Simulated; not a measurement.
Input and command of a calculation (plane waves; scalar-relativistic PAW potentials unless the input names others):

```yaml
crystal:
  lattice:
    - [2.9020758515, 0.0, 0.0]
    - [0.0, 2.9020758515, 0.0]
    - [0.0, 0.0, 25.2603875706]
  atoms:
    - { symbol: Ag, position: [0.5, 0.5, 0.2969075585] }
    - { symbol: Ag, position: [0.0, 0.0, 0.3781445351] }
    - { symbol: Ag, position: [0.5, 0.5, 0.4593815117] }
    - { symbol: Ag, position: [0.0, 0.0, 0.5406184883] }
    - { symbol: Ag, position: [0.5, 0.5, 0.6218554649] }
    - { symbol: Ag, position: [0.0, 0.0, 0.7030924415] }
basis:
  ecutwfc: 500
kpoints:
  mp_grid: { grid: [12, 12, 1] }
hamiltonian:
  xc: r2scan
scf:
  occupations: { method: gaussian, width: 0.1 }
  max_iter: 3
output:
  forces: true
  eigenvalues: true
  stress: true
efield:
  axis: 3
  dipole_correction: true
  ramp_width: 0.04
```

```bash
dft run input.yaml --threads 2 --pin off --max-ram 5120MiB --backend cpu --events-out ev --progress --plain --runs-dir out
```

Abridged log:
```
Basis set: ecut = 500 eV, 5429 PW (Γ), exchange–correlation on 96×96×768 points (64 copies of the dense FFT grid, shifted against one another)
Bands: 69, of which v1, the nominal top of the filled ones, is band 57 counted from 1 (56 counted from 0)
Symmetry: 8 space group operations
k-points: 28 of 144
SCF iter   1: F=—  HF=-45622.636615 eV  |F-HF|=—  |Δ(HF+E_count)|=         —  Δρ=7.71e-3  dr2=1.24e-1  dr2_τ=3.96e-3  ethr=1.77e-3  p=0.000 e·Å  D=3.29e-13 V/Å  ΔV_dip= 0.00 eV  dr2_dipole=1.49e-15  V_vac-E_F(+/−)=4.25/4.25 eV  ⟨swp⟩=9.4  Hψ=20542  notcnv=0
efield: sawtooth ramp at fractional position 0.9800 (placed from the atoms, in the widest stretch of the axis that holds none; the zero of the levels goes with the place), width 0.0400; the density the first Hamiltonian is built on has a dipole p = 0.000 e·Å; the dipole correction subtracts the counter field D = 3.29e-13 V/Å, which shifts the + side's vacuum level by  0.00 eV against the − side's; the planar-averaged density in the ramp window peaks in size at 7.5e-6 e/Å³
SCF iter   2: F=—  HF=-45622.661042 eV  |F-HF|=—  |Δ(HF+E_count)|=   2.44e-2  Δρ=9.62e-3  dr2=1.64e-1  dr2_τ=8.25e-3  ethr=1.09e-4  p=0.000 e·Å  D=6.64e-8 V/Å  ΔV_dip= 0.00 eV  dr2_dipole=2.26e-12  V_vac-E_F(+/−)=4.09/4.09 eV  ⟨swp⟩=7.9  Hψ=13216  notcnv=0
SCF iter   3: F=—  HF=-45622.616672 eV  |F-HF|=—  |Δ(HF+E_count)|=   4.44e-2  Δρ=1.99e-3  dr2=6.75e-3  dr2_τ=4.64e-4  ethr=1.09e-4  p= 0.000 e·Å  D=-1.88e-6 V/Å  ΔV_dip=0.00 eV  dr2_dipole=1.37e-9  V_vac-E_F(+/−)=4.23/4.23 eV  ⟨swp⟩=7.7  Hψ=13434  notcnv=0
```

Task: What should be changed?

Result: The fault is too few SCF iterations (scf.max_iter: not typed → 3, the first being the value of the sound run). Setting it back cures it. The log, from which this was withheld above, says: «Error: did not converge after 3 iterations: dr2 = 6.75e-3 (threshold 1.00e-7), under the density mixer `msr1`, which `scf.mixing.algorithm: auto` chose by the deck's other keys (type `scf.mixing.algorithm: msr1` to keep it); raise `scf.max_iter`, which need not help a stalled SCF, or adjust the mixing (`scf.mixing`) or, under a smearing, its width (`scf.occupations.width` …» The run stopped without converging. A reference run from the same start on usual settings converged with pressure -0.88 GPa (averaged over a cell that holds vacuum), largest force 0.144 eV/Å, no gap on the mesh.

The run took 56 s on 2 threads of AMD EPYC 7R43 64-Core Processor (Zen 3), with other jobs on the host, peak memory 0.99 GiB.